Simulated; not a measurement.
# MnIr (R-3m): settings compared

One crystal, MnIr, is run at these levels: B3LYP, HSE06; tasks: single point, relaxation of cell and atoms.

All numbers are computed with an electronic-structure code; they aren't measurements. Logs are shortened: lines on timing, memory, paths and dates and some standing lists are left out, and cuts for length are marked.

### 1 Starting point

Symmetry: R-3m, No. 166, trigonal system. Conventional cell: a = 2.649 Å, b = 2.649 Å, c = 12.720 Å, α = 90.00°, β = 90.00°, γ = 120.00°. Around Ir (site symmetry -3m) lie 6 Mn at 2.61 Å and 6 Ir at 2.65 Å. Mn (site symmetry -3m) has 6 Ir at 2.61 Å and 6 Mn at 2.65 Å as nearest neighbours.

The cell comes from a database or a generator and needn't be the stable form of this composition.

### 2 Single point, B3LYP, collinear spin, ferromagnetic start

The input, input:

```
crystal:
  lattice:
    - [1.3245967099, 0.764756267, 4.2398614195]
    - [-1.3245967099, 0.764756267, 4.2398614195]
    - [0.0, -1.5295125341, 4.2398614195]
  atoms:
    - { symbol: Ir, position: [0.0, 0.0, 0.0], spin: 0.6 }
    - { symbol: Mn, position: [0.5, 0.5, 0.5], spin: 4.0 }
hamiltonian:
  xc: b3lyp
  pseudopotentials: { kind: paw }
magnetization:
  spin_polarized: true
kpoints:
  mp_grid: { grid: [6, 6, 6] }
scf:
  occupations: { method: fermi_dirac, width: 0.05 }
output:
  forces: true
  stress: true
  eigenvalues: true
```

Potentials or basis: built-in PAW.

The log of the run:

```text
Warning: output.stress: scf.convergence.dr2_threshold = 1e-7 eV (the SCF's general default) is looser than the 2e-10 eV advised for a printed stress (1e-10 eV for each atom of the cell: 2). What an SCF threshold leaves in a stress goes as its square root, and in the free energy as the threshold itself, and one threshold admits the most on a small cell: of the crystals measured, under no hybrid functional and no lock of the moments, on runs that ended without the residual-converged pass, on stresses that held no estimate of that error, the worst erred by over 100 MPa in a component at 1e-7 eV an atom and by under 5 at 1e-10. Set scf.convergence.dr2_threshold to 2e-10 eV or tighter. The threshold is an SCF's pass mark: one that does not reach it within its budget of iterations ends unconverged, or closes short of it on a stop that the run arms, and scf.convergence.dr2_threshold's page says what that costs each kind of run
Warning: output.stress: scf.exx.energy_threshold = 1e-6 eV is looser than the 2e-8 eV advised for a stress under a hybrid functional (1e-8 eV for each atom of the cell: 2). Every SCF of the exchange loop can meet its threshold on dr2 while the loop round them stops early: no threshold on dr2 bounds what that leaves in the stress. Set scf.exx.energy_threshold to 2e-8 eV or tighter. The threshold is the loop's pass mark: a loop that does not reach it within its budget of cycles ends unconverged, and scf.exx.energy_threshold's page has the law
basis.fft_grid_basis auto: the FFT boxes are laid along the combinations [[1, 0, -1], [0, 1, -1], [0, 0, 1]] of the cell's own vectors, 2.649, 2.649 and 4.507 Å long. The dense box has 18×18×32 points. Along the cell's own vectors, as sized, it would have 32×32×32, 3.16 times as many. Of the 12 symmetry operations that the crystal satisfies within crystal.symmetry.tolerance (time reversal apart; of a slab, those that keep its plane) the dense box along the cell's own vectors carries 12, and the one as laid loses 8 of those. basis.fft_grid_basis: typed keeps the cell's own vectors: state it where this run's energies or levels are differenced outside the engine with another run's, or held beside a run that keeps those vectors.
GPUs: using 1 of 1 available (devices: 1).
Engine: dft, x86_64-unknown-linux-gnu
Pseudopotentials: kind: paw
Pseudopotential: Ir, paw, valence charge 17, recommended cutoff 420 eV (normal), Ir.paw
Pseudopotential: Mn, paw, valence charge 15, recommended cutoff 420 eV (normal), Mn.paw
Functional definition: B3LYP
  parameter a0 = 0.2
  parameter ax = 0.72
  parameter ac = 0.81
  exchange = (1 - a0 - ax)*slater_x + ax*b88_x + a0*exact_x
  correlation = (1 - ac)*vwn_rpa_c + ac*lyp_c
device memory: the entry about to start is reckoned to put 0.9 GiB on a device that reports 51.6 GiB free (of which the cap on the GPU budget leaves the run 18.0 GiB)
GPU FFT provider: cuFFT
GPU libraries: cuBLAS 13.8.2, cuFFT 12.4.0, cuSOLVER 12.3.4
Crystal: 2 atoms, lattice volume = 25.770 Å³
Basis set: ecut = 420 eV, 525 PW (Γ), FFT grids on a1−a3, a2−a3, a3, exchange–correlation on 36×36×64 points (8 copies of the dense FFT grid, shifted against one another)
Bands: 23, of which v1, the nominal top of the filled ones, is band 16 counted from 1 (15 counted from 0)
Symmetry: 12 space group operations
Space group: R-3m (ITA 166), of the structure as read, at distance tolerance 3.0e-5 Å
Magnetic group: BNS 166.97 (UNI 1327), of the structure as read, at distance tolerance 3.0e-5 Å
k-points: 32 of 216
Non-local potential: Ir, projectors of the file, l = 0: 3, l = 1: 2, l = 2: 2, l = 3: 1
Non-local potential: Mn, projectors of the file, l = 0: 3, l = 1: 2, l = 2: 3, l = 3: 1
PAW form: soft (Blöchl's): semilocal exchange-correlation on the pseudo side does not see the compensation charge
PAW frozen core: Ir, regenerated for the run's functional, and the local potential with it (the file was generated under x = pbe(κ = 0.804, μ = 0.2195149727645171), c = pbe(β = 0.06672455060314922))
PAW frozen core: Mn, regenerated for the run's functional, and the local potential with it (the file was generated under x = pbe(κ = 0.804, μ = 0.2195149727645171), c = pbe(β = 0.06672455060314922))
PAW one-centre angular grid: Ir, 590 points (default); XC on 64 Gauss nodes
PAW one-centre angular grid: Mn, 590 points (default); XC on 64 Gauss nodes
Initial density: superposition of atomic densities (chi_scale 0.1, normalization cell)
Starting moments: Σ|m| = 4.6 μB on 2 of 2 sites
Initial wavefunctions: pseudopotential atomic-orbital guess
GPU buffer pool allocated for 10368 grid points (all kernels)
GPU transforms: local potential and band sums: pruned to the plane-wave sphere, on 18×18×32
Functional: x = 0.1 slater + 0.9 b88, c = 0.19 vwn_rpa + 0.81 lyp, warm-up for x = 0.08 slater + 0.72 b88 + 0.2 exact, c = 0.19 vwn_rpa + 0.81 lyp
iter 1 solved again at ethr=1.87e-2 eV; its pass at ethr=1.00e-1 eV (dr2=6.00e0 eV) is discarded
SCF iter   1: F=—  HF=-15853.546895 eV  |F-HF|=—  |Δ(HF+E_count)|=         —  Δρ=1.13e-1 (↑6.97e-2 ↓1.13e-1)  dr2=6.01e0  dr2_m=1.34e0  M=2.910 μB ∫|m|=2.955 μB  β_m=0.30  ethr=1.87e-2  ⟨swp⟩=2.1  Hψ=7160  notcnv=0
[... 451 lines left out ...]
SCF iter  13: F=—  HF=-15852.539748 eV  |F-HF|=—  |Δ(HF+E_count)|=   1.37e-9  Δρ=4.24e-7 (↑2.67e-7 ↓4.24e-7)  dr2=4.92e-11  dr2_m=2.06e-11  M=3.262 μB ∫|m|=4.073 μB  β_m=0.59  ethr=1.10e-12 (applied; sched 1.00e-12)  ⟨swp⟩=4.0  Hψ=3838  notcnv=0
SCF iter  14: F=—  HF=-15852.539748 eV  |F-HF|=—  |Δ(HF+E_count)|=  4.73e-11  Δρ=2.00e-7 (↑1.11e-7 ↓2.00e-7)  dr2=1.21e-11  dr2_m=4.96e-12  M=3.262 μB ∫|m|=4.073 μB  β_m=0.80  ethr=1.00e-12  ⟨swp⟩=2.0  Hψ=2511  notcnv=0
SCF iter  15: F=-15852.539748 eV  HF=-15852.539748 eV  |F-HF|=1.82e-12  |Δ(HF+E_count)|=  2.55e-11  Δρ=5.73e-8 (↑4.01e-8 ↓5.73e-8)  dr2=1.12e-12  dr2_m=4.27e-13  M=3.262 μB ∫|m|=4.073 μB  ethr=1.00e-12  ⟨swp⟩=2.0  Hψ=2511  notcnv=0
SCF 23 converged in 15 iterations: F = -15852.539748 eV  dr2 = 1.12e-12
  Residual-converged pass: ⟨swp⟩=4.0  Hψ=3882  notcnv=0  max |occ|·‖R‖ = 9.9e-9 eV (tolerance 1.0e-8 eV)  dr2=1.12e-12  dr2_m=4.81e-13  dr2_onsite=2.96e-13  max |Δocc| = 5.2e-13
hybrid outer 22: dexx = +2.578e-5 eV, tail = 8.82e-7 eV, magnetization grown 1.0045 times (not accepted), Δε = 4.78e-2 eV (about 1.00e-2 eV left of the loop's levels)
GPU FFT provider: cuFFT
GPU libraries: cuBLAS 13.8.2, cuFFT 12.4.0, cuSOLVER 12.3.4
GPU buffer pool allocated for 10368 grid points (all kernels)
GPU transforms: local potential and band sums: pruned to the plane-wave sphere, on 18×18×32
Exchange kernel: α = 0.2000, full range, Wigner–Seitz truncation, v(0) = 10478.9437 eV·Å³, q-mesh 6×6×6, nearest image of the exchange supercell L = 15.90 Å, pair-density grid 16×16×30, without the augmentation charges, whose exchange is taken in its separable form by FFT convolution over the k-point mesh (the finest that the files' search goes to), smooth part of the exact exchange by density-matrix convolution in up to 2.07 GiB of GPU memory as planned if the GPU has room (build and FFT work areas not counted)
Frozen-core exchange: fock
SCF iter   1: F=—  HF=-15852.539748 eV  |F-HF|=—  |Δ(HF+E_count)|=         —  Δρ=7.67e-7 (↑6.45e-7 ↓7.67e-7)  dr2=2.08e-10  dr2_m=9.60e-11  M=3.262 μB ∫|m|=4.073 μB  β_m=0.30  ethr=8.84e-11  ⟨swp⟩=3.9  Hψ=3460  notcnv=0
preconditioner: auto → none  [insulator: Δε(μ)=0.327 eV  Ē_g=12.245 eV  σ=0.050 eV  W_gap=0.86  n_scr=8 (ndim 8)  ℏωp=29.3 eV  f_vac=0.000  D(μ)=0.11/eV (n_scr^D=0)]
SCF iter   2: F=-15852.539748 eV  HF=-15852.539748 eV  |F-HF|=4.73e-11  |Δ(HF+E_count)|=  1.47e-10  Δρ=7.91e-7 (↑7.91e-7 ↓3.55e-7)  dr2=1.04e-10  dr2_m=6.67e-11  M=3.262 μB ∫|m|=4.073 μB  ethr=1.00e-12  ⟨swp⟩=3.6  Hψ=3012  notcnv=0
SCF 24 converged in 2 iterations: F = -15852.539748 eV  dr2 = 1.04e-10
  Residual-converged pass: ⟨swp⟩=2.4  Hψ=2388  notcnv=0  max |occ|·‖R‖ = 1.1e-6 eV (tolerance 1.1e-6 eV)  dr2=1.04e-10  dr2_m=6.76e-11  dr2_onsite=4.29e-11  max |Δocc| = 6.5e-14
hybrid outer 23: dexx = +1.471e-10 eV, tail = 1.55e-9 eV, Δε = 5.59e-5 eV (about 1.37e-4 eV left of the loop's levels), ΔF = 7.91e-28 eV/Å (tail 4.97e-28)
at 13 of the mixer's solves, all of them in the SCFs whose states led to this one, it left a direction of its history that read negative out of its fit and stepped the other way along it
this state was not tested for a lower state beside it, because the functional holds exact exchange (a hybrid, or Hartree-Fock), whose exchange loop this test does not read (fock_operator); the stability check (scf.self_checks: high) cannot read this state: a pseudopotential is PAW: the check reads norm-conserving sets alone
hybrid SCF converged: 23 outer / 188 inner (+35 warm-up), last move |dexx| = 1.47e-10 eV, tail = 1.55e-9 eV
Magnetization: 3.2623 μB (17.6311 up, 14.3689 down)
Absolute magnetization: 4.0736 μB (∫|ρ↑−ρ↓|, with the PAW one-centre terms)
Spin contamination: 0.5103 ħ² per cell (⟨S²⟩ above its minimum at these occupations)
Per-site moments (μB) at R_I (Å): [(-0.34089124365027396, 1.0783159340876358), (3.5588973110205675, 1.0783159340876358)]
Free energy (F): -15852.539748 eV
Frozen-core exchange: fock
Harris-Foulkes:  -15852.539748 eV  (|F-HF|=4.73e-11)
Internal energy: -15852.538510 eV  (E = F + TS)
E sigma→0 (E₀):  -15852.539129 eV
Entropy (-TS):   -0.001237 eV (-0.619 meV/atom)
Fermi energy:    22.763189 eV
--- Per-component energies (eV) ---
  E_band       = -316.500774
  E_kinetic    = 932.718615
  E_local      = -2739.085976  (includes V_loc(G=0)·N_el)
  E_nonlocal   = 321.799489
  E_hartree    = 1112.179994
  E_xc         = -311.517543
  E_vxc        = -361.860981  (∫ρ·V_xc dr)
  E_exx        = -109.063825  (= α·E_x^exact, valence–valence)
  E_paw        = -10509.484841  (= ΣΔE_a)
  E_vpaw       = -476.304017  (= ΣTr[D̂ρ^β])
  E_aug_tail   = 0.000018  (compensation charges beyond the density's cutoff)
  E_ewald      = -4548.337208
  E_core_change = -1.747235  (= ΣΔE_core)
  E_smearing   = -0.001237  (= −TS)
  E_closure    = -0.000000  (closes the sum)
  Σ components = -15852.539748   (vs F -15852.539748, Δ=0.00e0)
--- Forces (eV/Å), atoms counted from 1 ---
  atom   1  Ir     0.00000000     0.00000000     0.00000000
  atom   2  Mn    -0.00000000     0.00000000    -0.00000000
  max |Σ_I F_I| component: 7.74e-28 eV/Å
--- Stress (GPa, compression-positive) ---
       47.396959       0.000000       0.000000
        0.000000      47.396959       0.000000
        0.000000       0.000000      19.368436
  P = ⅓ Tr σ = 38.0541 GPa (380.541 kbar)
--- Band table (eV; the first three rows and the last of 64) ---
  k-point 0 ↑: bands = ["-73.1734", "-62.9348", "-30.7636", "-30.4617", "-30.4617", "-28.8946", "-28.5027", "-28.5027", "11.5705", "14.7824", "18.1099", "18.1099", "18.4167", "18.5309", "18.5309", "20.3775", "20.3775", "22.4322", "23.8834", "23.8834", "31.5137", "38.8203", "41.1371"]
  k-point 1 ↑: bands = ["-73.1550", "-62.9230", "-30.7324", "-30.5401", "-30.4806", "-28.8842", "-28.7359", "-28.5587", "12.7597", "15.6074", "17.5216", "17.9973", "18.6386", "18.8076", "18.9821", "19.6771", "19.9838", "20.9916", "23.2929", "27.1645", "31.6966", "39.3851", "41.4609"]
  k-point 2 ↑: bands = ["-73.1179", "-62.8994", "-30.6958", "-30.6721", "-30.5183", "-29.1902", "-28.8685", "-28.6691", "14.8734", "16.3156", "16.8395", "17.5932", "18.4605", "18.5250", "19.3396", "19.7427", "21.4314", "21.7101", "23.8756", "29.5699", "32.7359", "34.5871", "38.7989"]
  k-point 31 ↓: bands = ["-73.4092", "-58.2989", "-29.1897", "-28.8774", "-28.8774", "-25.8298", "-25.5196", "-25.5196", "12.9304", "16.0546", "18.0159", "18.6086", "18.6086", "21.7016", "21.7016", "23.8458", "24.9179", "24.9179", "26.5810", "26.5810", "38.3519", "40.0449", "41.1843"]
```

Wall time 3.5 min (1 × NVIDIA H100 80GB HBM3 with 2 threads of AMD EPYC 7R13 (Zen 3), shared host); peak memory 2.4 GiB.

What came out:

- Free energy: -15852.5397 eV
- Pressure: 38.1 GPa
- Band gap on the k mesh: none (metal or under the smearing width)
- Net moment: 3.26 μB per cell
- Absolute moment: 4.07 μB per cell
- Site moments: Ir -0.34; Mn +3.56 μB

Stress tensor (GPa, compression positive):
```
47.40  0.00  0.00
 0.00 47.40  0.00
 0.00  0.00 19.37
```

Caveat: the k mesh is coarse (spacing up to 0.46 Å⁻¹), so the values aren't converged, least of all with exact exchange; the magnetic or orbital state may not be the lowest; the pressure on the cell as given is tens of GPa; the PAW data sets come from PBE, with cores solved anew for the run's functional, which leaves a small shift of forces and pressure; the thresholds are loose for stress. The run has no spin-orbit coupling, so splittings on Ir are missing.

(Continued in part 2 of 2.)
